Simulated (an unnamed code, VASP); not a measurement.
HgSe: VASP beside the unnamed code

Contents of POSCAR:

```
HgSe
1.0
    0.0000000000      3.0390000000      3.0390000000
    3.0390000000      0.0000000000      3.0390000000
    3.0390000000      3.0390000000      0.0000000000
Hg Se
1 1
Direct
    0.0000000000      0.0000000000      0.0000000000
    0.7500000000      0.7500000000      0.7500000000
```

File INCAR.step1:

```
SYSTEM = HgSe
PREC = Accurate
ENCUT = 600
EDIFF = 1E-5
ISMEAR = -1
SIGMA = 0.05
LREAL = .False.
LASPH = .True.
NELM = 60
ALGO = Normal
LWAVE = .True.
LCHARG = .False.
GGA = PE
```

The input INCAR.step2:

```
SYSTEM = HgSe
PREC = Accurate
ENCUT = 600
EDIFF = 1E-7
ISMEAR = -1
SIGMA = 0.05
LREAL = .False.
LASPH = .True.
NELM = 60
ALGO = Normal
ISIF = 3
LWAVE = .False.
LCHARG = .False.
GGA = PE
LHFCALC = .True.
HFSCREEN = 0.3
PRECFOCK = Fast
IBRION = 2
NSW = 40
EDIFFG = -0.01
ISTART = 1
```

File KPOINTS:

```
regular mesh
0
Gamma
  4 4 4
  0 0 0
```

File input.yaml:

```yaml
crystal:
  lattice:
    - [0.0, 3.039, 3.039]
    - [3.039, 0.0, 3.039]
    - [3.039, 3.039, 0.0]
  atoms:
    - { symbol: Hg, position: [0.0, 0.0, 0.0] }
    - { symbol: Se, position: [0.75, 0.75, 0.75] }
hamiltonian:
  xc: { exchange: pbe, correlation: pbe, exx: { coeff: 0.25, omega: 0.3 } }
  pseudopotentials: { kind: paw }
kpoints:
  mp_grid: { grid: [4, 4, 4] }
scf:
  occupations: { method: fermi_dirac, width: 0.05 }
output:
  forces: true
  stress: true
relax:
  f_tol: 0.01
  max_steps: 40
  cell: { stress_tol: 0.05 }
```

Alike in both runs: task relaxation of cell and atoms; functional HSE03; k mesh 4 × 4 × 4; occupations fermi-dirac, width 0.05 eV; no spin polarisation.

|  | VASP | unnamed code |
| --- | --- | --- |
| version | VASP 6.6.1 | unnamed code |
| potentials or method | VASP PAW PBE potentials, release 64 (Hg, Se) | unnamed-code PAW |
| plane-wave cutoff (eV) | 600 | 420 |
| valence electrons in the cell | 18 | 36 |

The unnamed code gave:

| Quantity | Value |
| --- | --- |
| gap on the k mesh at the Fermi level, each at its own relaxed structure (eV) | none |
| relaxed volume (Å³/atom) | 29.81 |
| relaxed cell length with the largest relative difference (Å) | 4.385 |
| energy change over the relaxation (meV/atom) | -18 |

Task: Which values does VASP return?

Result: gap on the k mesh at the Fermi level, each at its own relaxed structure (eV): none; relaxed volume (Å³/atom): 29.91; relaxed cell length with the largest relative difference (Å): 4.390; energy change over the relaxation (meV/atom): -20.

A gap of «none» marks a metal or a gap that the smearing closes. The two sets of potentials don't hold the same shells in valence.

Caveats: the k mesh is coarse (spacing up to 0.45 Å⁻¹), so the values aren't converged, least of all with exact exchange; the PAW data sets were made with another functional, which shifts forces and pressure a little (VASP); the plane-wave basis is chosen anew once the cell has moved, so the energies of steps on either side of that aren't comparable (unnamed code); the PAW data sets come from PBE, with cores solved anew for the run's functional, which leaves a small shift of forces and pressure (unnamed code). Zero-point motion and thermal expansion aren't in these numbers. Spin-orbit coupling is left out, which matters for the levels of Hg.

Cost of the runs:

- unnamed code: 120 s of wall time on 2 threads of an Intel Xeon at 2.5 GHz (Skylake/Cascade Lake), started by `dft run input.yaml --threads 2 --pin off --max-ram 5632MiB --backend cpu --events-out ev --progress --plain --runs-dir out`.

Each time is that of a single run on a host shared with other jobs, which can slow it. The unnamed code's time covers its whole relaxation, of 5 steps. The unnamed code was a development build.
